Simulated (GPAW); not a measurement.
# Cu2Se (Berzelianite) (F-43m) in GPAW: single point with PBEsol+U

Aim: the single point of Cu2Se (Berzelianite) with PBEsol+U.

Program: GPAW 26.7.0. These are calculated values, not measurements. Logs are shortened: lines on timing, memory, paths and dates and some standing lists are left out, and cuts for length are marked. The log counts tension as positive stress, the text compression.

## (1) Starting point

The structure is cubic, space group F-43m (No. 216). Conventional cell: a = 5.840 Å, b = 5.840 Å, c = 5.840 Å, α = 90.00°, β = 90.00°, γ = 90.00°. Se (site symmetry -43m) is surrounded by 4 Cu at 2.53 Å. Cu (site symmetry -43m) is surrounded by 4 Cu at 2.53 Å. Cu (site symmetry -43m) is surrounded by 4 Se at 2.53 Å and 4 Cu at 2.53 Å.

## (2) Single point, PBEsol+U

Input file run.py:

```python
from ase.dft.bandgap import bandgap
from ase.io import read, write
from ase.units import GPa
from gpaw import GPAW, PW, setup_paths

setup_paths.insert(0, '.')

atoms = read('Cu2Se.xyz')

calc = GPAW(mode=PW(500),
            xc='PBEsol',
            kpts={'size': (6, 6, 6), 'gamma': True},
            occupations={'name': 'fermi-dirac', 'width': 0.05},
            setups={'Cu': ':d,3.5'},
            nbands=28,
            convergence={'density': 1e-05, 'energy': 1e-05},
            maxiter=80,
            txt='gpaw.txt')
atoms.calc = calc
energy = atoms.get_potential_energy()
forces = atoms.get_forces()
stress = atoms.get_stress()
calc.write('gs.gpw')
write('result.traj', atoms)
print(f'Energy: {energy:.6f} eV')
print('Forces (eV/A):')
print(forces.round(4))
print('Stress (GPa):', (stress / GPa).round(3))
print('Fermi level:', round(calc.get_fermi_level(), 4), 'eV')
print(f'Gap: {bandgap(calc)[0]:.4f} eV, direct: {bandgap(calc, direct=True)[0]:.4f} eV')
```

Input file Cu2Se.xyz:

```xyz
3
Lattice="0.0000000000 2.9200000000 2.9200000000 2.9200000000 0.0000000000 2.9200000000 2.9200000000 2.9200000000 0.0000000000" Properties=species:S:1:pos:R:3 pbc="T T T"
Se     0.0000000000      0.0000000000      0.0000000000
Cu     2.9200000000      2.9200000000      2.9200000000
Cu     4.3800000000      4.3800000000      4.3800000000
```

Potentials or basis: PAW data sets generated in the run's folder for this functional, pw.

On the command line:

```
> gpaw-setup -f PBEsol Cu Se
> OMP_NUM_THREADS=1 python run.py
```

gpaw.txt:

```text
__  _  _
 | _ |_)|_||  |
 |__||  | ||/\| - 26.7.0

Input parameters:
  mode=PW(ecut=500.0),
  convergence={'density': 1e-05, 'energy': 1e-05},
  kpts=MonkhorstPack(size=(6, 6, 6), gamma=True),
  maxiter=80,
  nbands=28,
  occupations=Occupations(name='fermi-dirac', width=0.05),
  setups={'Cu': ':d,3.5'},
  xc=XC(name='PBEsol')

Diagonalizing LCAO Hamiltonian
Converting LCAO to pw mode

                     Cu

                Cu

       Se

Atoms  # Å, Bohr magnetons
|   | symbol |        x |        y |        z |    initial magnetic moments |
|---|--------|----------|----------|----------|-----------------------------|
| 0 |     Se | 0.000000 | 0.000000 | 0.000000 | ( 0.0000,  0.0000,  0.0000) |
| 1 |     Cu | 2.920000 | 2.920000 | 2.920000 | ( 0.0000,  0.0000,  0.0000) |
| 2 |     Cu | 4.380000 | 4.380000 | 4.380000 | ( 0.0000,  0.0000,  0.0000) |

Unit cell  # Å
| periodic |        x |        y |        z |  lengths |    angles |
|----------|----------|----------|----------|----------|-----------|
|      yes | 0.000000 | 2.920000 | 2.920000 | 4.129504 | 60.000000 |
|      yes | 2.920000 | 0.000000 | 2.920000 | 4.129504 | 60.000000 |
|      yes | 2.920000 | 2.920000 | 0.000000 | 4.129504 | 60.000000 |

Number of symmetries: 24
Symmetry operations  # r_c * U_cc + t_c -> r_c
|    | kind |            matrix            |
|----|------|------------------------------|
|  0 |  E   |  1, 0, 0,  0, 1, 0,  0, 0, 1 |
|  1 |  σ   |  1, 0, 0,  0, 0, 1,  0, 1, 0 |
|  2 |  σ   |  1, 0,-1,  0, 1,-1,  0, 0,-1 |
|  3 |  C3  |  1, 0,-1,  0, 0,-1,  0, 1,-1 |
|  4 |  C3  |  1,-1, 0,  0,-1, 1,  0,-1, 0 |
|  5 |  σ   |  1,-1, 0,  0,-1, 0,  0,-1, 1 |
|  6 |  σ   |  0, 1, 0,  1, 0, 0,  0, 0, 1 |
|  7 |  C3  |  0, 1, 0,  0, 0, 1,  1, 0, 0 |
|  8 |  C2  |  0, 1,-1,  1, 0,-1,  0, 0,-1 |
|  9 |  S4  |  0, 1,-1,  0, 0,-1,  1, 0,-1 |
| 10 |  C3  |  0, 0, 1,  1, 0, 0,  0, 1, 0 |
| 11 |  σ   |  0, 0, 1,  0, 1, 0,  1, 0, 0 |
| 12 |  S4  |  0, 0,-1,  1, 0,-1,  0, 1,-1 |
| 13 |  C3  |  0, 0,-1,  0, 1,-1,  1, 0,-1 |
| 14 |  S4  |  0,-1, 1,  1,-1, 0,  0,-1, 0 |
| 15 |  C2  |  0,-1, 1,  0,-1, 0,  1,-1, 0 |
| 16 |  C3  |  0,-1, 0,  1,-1, 0,  0,-1, 1 |
| 17 |  S4  |  0,-1, 0,  0,-1, 1,  1,-1, 0 |
| 18 |  S4  | -1, 1, 0, -1, 0, 1, -1, 0, 0 |
| 19 |  C3  | -1, 1, 0, -1, 0, 0, -1, 0, 1 |
| 20 |  C3  | -1, 0, 1, -1, 1, 0, -1, 0, 0 |
| 21 |  S4  | -1, 0, 1, -1, 0, 0, -1, 1, 0 |
| 22 |  σ   | -1, 0, 0, -1, 1, 0, -1, 0, 1 |
| 23 |  C2  | -1, 0, 0, -1, 0, 1, -1, 1, 0 |

BZ-sampling:
  Number of BZ points: 216
  Number of IBZ points: 16

  Monkhorst-Pack size: [6, 6, 6]
  Monkhorst-Pack shift: [0.08333333333333333, 0.08333333333333333, 0.08333333333333333]

K-points  # in reciprocal-cell coordinates
|     |                                coordinates |     weight |
|-----|--------------------------------------------|------------|
|   0 | (  0.00000000,   0.00000000,   0.00000000) | 0.00462963 |
|   1 | (  0.16666667,   0.16666667,   0.00000000) | 0.02777778 |
|   2 | (  0.16666667,   0.16666667,   0.16666667) | 0.03703704 |
|   3 | (  0.33333333,   0.16666667,   0.16666667) | 0.05555556 |
|   4 | (  0.33333333,   0.33333333,  -0.33333333) | 0.05555556 |
|   5 | (  0.33333333,   0.33333333,   0.00000000) | 0.02777778 |
|   6 | (  0.33333333,   0.33333333,   0.16666667) | 0.11111111 |
|   7 | (  0.33333333,   0.33333333,   0.33333333) | 0.03703704 |
|   8 | (  0.50000000,   0.33333333,  -0.33333333) | 0.11111111 |
|   9 | (  0.50000000,   0.33333333,  -0.16666667) | 0.05555556 |
| ... |                                            |            |
|  15 | (  0.50000000,   0.50000000,   0.50000000) | 0.01851852 |

Plane wave coefficients: 1283
Cutoff: 500.0 eV

Spin-components: 1 (collinear spins)
Bands:           28
Projectors:      17
Spin-degeneracy: 2
Datatype:        complex128

Density:
  Valence electrons: 28.0
  Components: 1
  Grid points: [24 24 24]
  Charge: 0.0  # |e|

Potential:
  Grid points: [24 24 24]

species:
  Se:
    name:    Selenium
    Z:       34.0
    valence: 6
    core:    28
    charge:  0.0  # [|e|]
    compensation charges:
      type: gauss
      rc: 0.27  # [Å]
      lmax: 2
    cutoffs:
      filter: 1.77  # [Å]
      core: 2.67  # [Å]
    projectors
    | kind |    occ | energy [eV] | rcut [Å] |
    |------|--------|-------------|----------|
    |   4s |  2.000 |     -17.281 |    0.847 |
    |   4p |  4.000 |      -6.511 |    1.005 |
    |    s |        |       9.930 |    0.847 |
    |    p |        |      20.700 |    1.005 |
    |    d |        |       0.000 |    0.847 |

    Using partial waves for Se as LCAO basis

  Cu:
    name:    Copper
    Z:       29.0
    valence: 11
    core:    18
    charge:  0.0  # [|e|]
    Hubbard: {U: 3.5,  # eV
              l: 2,
              scale: True}
    compensation charges:
      type: gauss
      rc: 0.33  # [Å]
      lmax: 2
    cutoffs:
      filter: 2.06  # [Å]
      core: 2.43  # [Å]
    projectors
    | kind |    occ | energy [eV] | rcut [Å] |
    |------|--------|-------------|----------|
    |   4s |  1.000 |      -4.607 |    1.164 |
    |   4p |  0.000 |      -0.637 |    1.164 |
    |   3d | 10.000 |      -5.060 |    1.058 |
    |    s |        |      22.604 |    1.164 |
    |    p |        |      26.574 |    1.164 |
    |    d |        |      22.151 |    1.058 |

    Using partial waves for Cu as LCAO basis

Reference energy: -156027.292585  # eV

eigensolver:
  PPCG
  Converge bands: occupied
  niter=2

density mixing:
  MSR1-Mixer
  Pratt-step length: 0.05
  Maximum mixing coefficient: 0.75
  Old densities: 10
  SVD Regularization: 0.005
  Good broyden scale: 1.0
  Trust region scale: 1.0
  Backstep threshold: 4.0
  History deletion threshold: 6.0
  Fourier metric: weight=20.0, sigma=0.015

occupation numbers:
  Fermi-Dirac:
    width: 0.0500  # eV

poisson solver:
  ecut: 4000.0  # eV

xc functional:
  name: PBEsol with 2 nearest neighbor stencil

convergence criteria:
- Maximum integral of absolute [dens]ity change: 1e-05 electrons / valence electron
- Maximum [total energy] change in last 3 cyles: 1e-05 eV / valence electron
- Maximum integral of absolute [eigenst]ate change: 4e-08 eV^2 / valence electron
maximum number of iterations: 80

SCF iterations
|iter     | |      energy | eigst |  dens |
|---------|-|-------------|-------|-------|
|iter:   1| |  -11.947275 | -0.37 |       |
|iter:   2| |  -11.843858 | -2.64 | -1.37 |
|iter:   3| |  -11.693557 | -2.47 | -1.44 |
|iter:   4| |  -11.682879 | -3.99 | -1.77 |
|iter:   5| |  -11.678534 | -3.83 | -2.01 |
|iter:   6| |  -11.677950 | -4.74 | -2.61 |
|iter:   7| |  -11.677952 | -6.35 | -3.18 |
|iter:   8| |  -11.677959c| -6.69 | -3.57 |
|iter:   9| |  -11.677961c| -7.28 | -4.12 |
|iter:  10| |  -11.677961c| -7.76c| -4.71 |
|iter:  11| |  -11.677961c| -8.42c| -5.27c|

Converged in 11 steps
Energy contributions relative to reference atoms: (reference = -156027.292585)

Energy contributions:
  Kinetic:          16.572427
  Coulomb:         -16.360215
  Zero:             -0.081599
  External:          0.000000
  Xc:              -11.806923
  Entropy:          -0.003304
  Spinorbit:         0.000000
  ----------------------------
  Free energy:     -11.679613
  Extrapolated:    -11.677961

dipole moment: (-19.231430, -19.231430, -19.231430)  # |e|*Ang

Fermi level: 6.251
Eigenvalues  # (at kpt = [0.000, 0.000, 0.000])
| band index |      eig [eV] | occ [0-2] |
|------------|---------------|-----------|
|          0 |        -7.743 |     2.000 |
|        ... |               |           |
|          7 |         3.472 |     2.000 |
|          8 |         3.472 |     2.000 |
|          9 |         4.037 |     2.000 |
|         10 |         4.037 |     2.000 |
|         11 |         4.956 |     2.000 |
|         12 |         6.053 |     1.962 |
|         13 |         6.053 |     1.962 |
|         14 |         6.053 |     1.962 |
|         15 |        11.904 |     0.000 |
|         16 |        11.904 |     0.000 |
|         17 |        11.904 |     0.000 |
|         18 |        14.908 |     0.000 |
|         19 |        14.908 |     0.000 |
|         20 |        14.908 |     0.000 |
|         21 |        15.029 |     0.000 |
|         22 |        16.754 |     0.000 |
|        ... |               |           |
|         27 |        29.317 |     0.000 |

No gap
No difference between direct/indirect transitions

Forces  # eV/Ang
|        x |        y |        z |
|----------|----------|----------|
| -0.00000 | -0.00000 | -0.00000 |  # Se   0
|  0.00000 | -0.00000 |  0.00000 |  # Cu   1
|  0.00000 |  0.00000 | -0.00000 |  # Cu   2

Stress tensor  # eV/Ang^3
|         x |         y |         z |
|-----------|-----------|-----------|
|  0.038264 | -0.000000 | -0.000000 |
| -0.000000 |  0.038264 |  0.000000 |
| -0.000000 |  0.000000 |  0.038264 |

# Writing to gs.gpw (mode='')
```

Wall time 33 s (1 thread of Arm Neoverse N1, shared host); peak memory 0.15 GiB.

What came out:

```yaml
Free_energy: -11.6796 eV
Pressure: -6.1 GPa
Band_gap_on_the_k_mesh: none (metal or under the smearing width)
```

Caveat: with these Cu and Au data sets, volumes or pressures lay over 1.5 % or 2 GPa off other programs in two to four cells of ten; the cutoff is short for stress and forces, so pressures can be off by a GPa or more; the run has no spin polarisation; U without spin polarisation on a metal has little footing.
